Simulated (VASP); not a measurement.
Here is a VASP 6.6.1 calculation.

Contents of POSCAR:

```
YN
1.0
    0.0000000000      2.6479930000      2.6479930000
    2.6479930000      0.0000000000      2.6479930000
    2.6479930000      2.6479930000      0.0000000000
Y N
1 1
Direct
    0.0000000000      0.0000000000      0.0000000000
    0.2500000000      0.2500000000      0.2500000000
```

Contents of INCAR.step1:

```
SYSTEM = YN
  PREC = Accurate
  ENCUT = 450
  EDIFF = 1E-8
  ISMEAR = 0
  SIGMA = 0.01
  LREAL = .FALSE.
  LASPH = .TRUE.
  NELM = 80
  ALGO = Fast
  LWAVE = .TRUE.
  LCHARG = .FALSE.
  GGA = PE
```

The input INCAR.step2:

```
SYSTEM = YN
  PREC = Accurate
  ENCUT = 450
  EDIFF = 1E-8
  ISMEAR = 0
  SIGMA = 0.01
  LREAL = .FALSE.
  LASPH = .TRUE.
  NELM = 1
  ALGO = Exact
  LWAVE = .TRUE.
  LCHARG = .FALSE.
  GGA = PE
  NBANDS = 237
  LOPTICS = .TRUE.
  ISTART = 1
```

The input INCAR.step3:

```
SYSTEM = YN
  PREC = Accurate
  ENCUT = 450
  EDIFF = 1E-8
  ISMEAR = 0
  SIGMA = 0.01
  LREAL = .FALSE.
  LASPH = .TRUE.
  ALGO = EVGW0
  LWAVE = .FALSE.
  LCHARG = .FALSE.
  GGA = PE
  NELMGW = 1
  NBANDS = 237
  ENCUTGW = 150
  NOMEGA = 48
  PRECFOCK = Fast
  ISTART = 1
  NBANDSGW = 16
```

The input KPOINTS:

```
Automatic mesh
0
G
  5 5 5
  0 0 0
```

Potentials or basis: VASP PAW PBE potentials, release 64 (Y_sv_GW, N_GW).

Launch:

```sh
$ cat potpaw_PBE.64/Y_sv_GW/POTCAR potpaw_PBE.64/N_GW/POTCAR > POTCAR
$ cp INCAR.step1 INCAR
$ mpirun -np 1 vasp_std > vasp.out
$ cp INCAR.step2 INCAR
$ mpirun -np 1 vasp_std > vasp.out
$ cp INCAR.step3 INCAR
$ mpirun -np 1 vasp_std > vasp.out
```

Q: Estimate the quasiparticle gap.

A: 2.85 eV.

Q: What does it give for the least direct quasiparticle gap?

A: 3.22 eV.

Q: What does it give for the band gap on the k mesh, mean-field level?

A: 2.24 eV, indirect (least direct gap 2.48 eV).

Caveat: bands, screening cutoff and mesh are small and nothing is extrapolated, so the quasiparticle values aren't converged; an odd mesh through Γ misses points on the zone boundary, where band edges often lie.

Run time: the VASP run behind this (2 atoms in its input) took 5.2 min on one MPI rank of Intel Xeon Platinum 8559C (Emerald Rapids). The host was shared with other jobs, which can slow a run.
